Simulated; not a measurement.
Mg2ZnO3 (P-3m1) from a database of computed structures, relaxed with r2SCAN, was run under altered settings. All numbers are computed, without spin polarisation but where a row says otherwise.

```
Mg Zn O
1.0
     2.99120    0.00000    0.00000
    -1.49560    2.59046    0.00000
     0.00000    0.00000    7.30611
Mg Zn O
2 1 3
Direct
  0.33333 0.66667 0.66592
  0.66667 0.33333 0.33408
  0.00000 0.00000 0.00000
  0.33333 0.66667 0.17174
  0.66667 0.33333 0.82826
  0.00000 0.00000 0.50000
```

The base run's other keys:
```yaml
kpoints:
  mp_grid: { grid: [6, 6, 2] }
hamiltonian:
  xc: hse06
scf:
  occupations: { method: fixed }
  n_extra_bands: 5
```

It takes 14 iterations with 1057 plane waves at 420 eV and 14 k points, and leaves a mean stress of +0.03 GPa. The gap over this mesh is 4.971 eV. It ran on 4 threads of Intel(R) Xeon(R) Processor @ 2.50GHz (Skylake/Cascade Lake) (shared host).

Outcomes, with energy and stress as changes against the base:
```tsv
setting	outcome	ΔF (meV/atom)	Δ mean stress (GPa)	gap on the mesh (eV)	iterations	wall time
PBE hybrid, exx coeff 1.0, omega 0.5 1/Å	converged	–	-13.3	7.955	23	56 s
scf.mixing.preconditioner: kerker	converged	0.0	0.0	4.971	17	40 s
```
A dash marks a value that wasn't obtained or can't be compared. Stress is positive in compression. The base took 41 s. The base's mesh is coarse for a hybrid, so its own values aren't converged.

- PBE hybrid, exx coeff 1.0, omega 0.5 1/Å. That is 100 % exact exchange, screened with ω = 0.5 1/Å, against HSE06's 25 % screened at 0.208 1/Å. The mean stress moves by -13.3 GPa and the gap on the mesh by +2.984 eV (to 7.955). Totals of different functionals aren't comparable.

Within 1 meV an atom, 0.1 GPa and 0.005 eV of the base stay: scf.mixing.preconditioner: kerker.

The program warns that its thresholds are loose for a hybrid's stress.

The meshes of the hybrids are coarse, so their gaps aren't converged to the digits shown.
